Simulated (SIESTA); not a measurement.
BeSe:

```
CELL_PARAMETERS angstrom
3.58503 0.00000 0.00000
1.79252 3.10473 0.00000
1.79252 1.03491 2.92717
ATOMIC_POSITIONS crystal
Se 0.75000 0.75000 0.75000
Be 0.00000 0.00000 0.00000
```

Base run:

| Item | Value |
| --- | --- |
| Program | SIESTA 5.4.2 |
| Functional | PBE |
| Potentials or basis | SG15 1.2 (PBE files) or PseudoDojo by element |
| Basis | DZP (energy shift 0.003 Ry; two zetas on semicore shells) |
| Grid cutoff | 800 Ry |
| Energy shift | 0.003 Ry |
| k mesh | 9 × 9 × 9 |
| Occupations | fermi-dirac, width 0.05 eV |
| Spin | no spin polarisation |

Its results: band gap on the k mesh 2.54 eV, indirect (least direct gap 4.83 eV); pressure 1.9 GPa.

Problem. The run is repeated on the same cell with these changes: potentials or basis from SG15 1.2 (PBE files) or PseudoDojo by element to PseudoDojo 0.4 standard (PBE files); valence electrons from 10 to 20. What comes out?

Solution. Band gap on the k mesh 2.85 eV, indirect (least direct gap 5.12 eV); pressure 4.5 GPa.

Caveats: the basis of atomic orbitals isn't converged, which shifts pressures, moduli and gaps; the mesh misses the band edges, which the band path finds closer together (some runs); short orbitals over semicore shells can move pressures by several GPa (some runs).

Cost: of two timed runs behind this (PBE band structure; inputs of 2 atoms), the shorter took 52 s of wall time and the longer 61 s, on one thread of Intel Xeon Platinum 8375C (Ice Lake). Launch command of the longer: `siesta BeSe.fdf > BeSe.out 2>&1`. The hosts were shared with other jobs, which can slow a run.
